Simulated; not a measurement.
Crystal: CuO.

```
Cu O
1.0
     2.34185   -1.71130    0.00000
    -1.49182   -1.71130   -5.05787
     2.34185    5.13390    0.00000
Cu O
4 4
Direct
  0.32133 0.95658 0.29054
  0.67867 0.04342 0.70946
  0.32256 0.52186 0.68365
  0.67744 0.47814 0.31635
  0.41767 0.70732 0.00990
  0.41393 0.79268 0.65850
  0.22494 0.34817 0.07342
  0.94346 0.15183 0.25818
```

Base run:

| Quantity | Value |
| --- | --- |
| Program | unnamed code |
| Functional | PBEsol |
| Potentials or basis | built-in PAW |
| Cutoff | 420 eV |
| Density cutoff | 1680 eV |
| k mesh | 9 × 5 × 5 |
| Occupations | fermi-dirac, width 0.05 eV |
| Spin | no spin polarisation |

Its results: band gap on the k mesh none (metal or under the smearing width); pressure 46.9 GPa; largest force 15.618 eV/Å.

After a change of settings the same cell gave: band gap on the k mesh none (metal or under the smearing width); pressure 52.0 GPa; largest force 16.800 eV/Å. Which change was it?
A. functional from PBEsol to r2SCAN; cutoff from 420 eV to 500 eV; density cutoff from 1680 eV to 2000 eV; hubbard terms from none to Cu d U = 4.5 eV; hubbard projectors from none to ortho-atomic (the default)
B. functional from PBEsol to LDA; hubbard terms from none to Cu d U = 5.3 eV; hubbard projectors from none to ortho-atomic (the default)
C. hubbard terms from none to Cu d U = 5.3 eV; hubbard projectors from none to ortho-atomic (the default)
D. functional from PBEsol to LDA

A.

Caveats: the pressure on the cell as given is tens of GPa; the run has no spin polarisation; the PAW data sets come from PBE, with cores solved anew for the run's functional, which leaves a small shift of forces and pressure; forces of over 1 eV/Å show positions far from the minimum, so gaps and moduli don't describe the material at rest; semilocal functionals often make such compounds metallic where correlation or magnetic order opens a gap, which also shifts bond lengths (some runs); U without spin polarisation on a metal has little footing (some runs).

Not every run made on this cell is shown here.

Wall-clock times with 8 atoms in the input: LDA band structure, 32 s; PBEsol band structure, 36 s; LDA+U band structure (2 runs), 41 to 54 s each; PBEsol+U band structure, 53 s; r2SCAN+U band structure (2 runs), 74 to 77 s each. They ran on 4 threads of various AMD EPYC and Arm Neoverse processors. Launch command: `dft run input.yaml --threads 4 --pin off --max-ram 11264MiB --backend cpu --events-out ev --progress --plain --runs-dir out`. The times give a sense of scale, and aren't a controlled comparison. The hosts were shared with other jobs. The program was a development build.
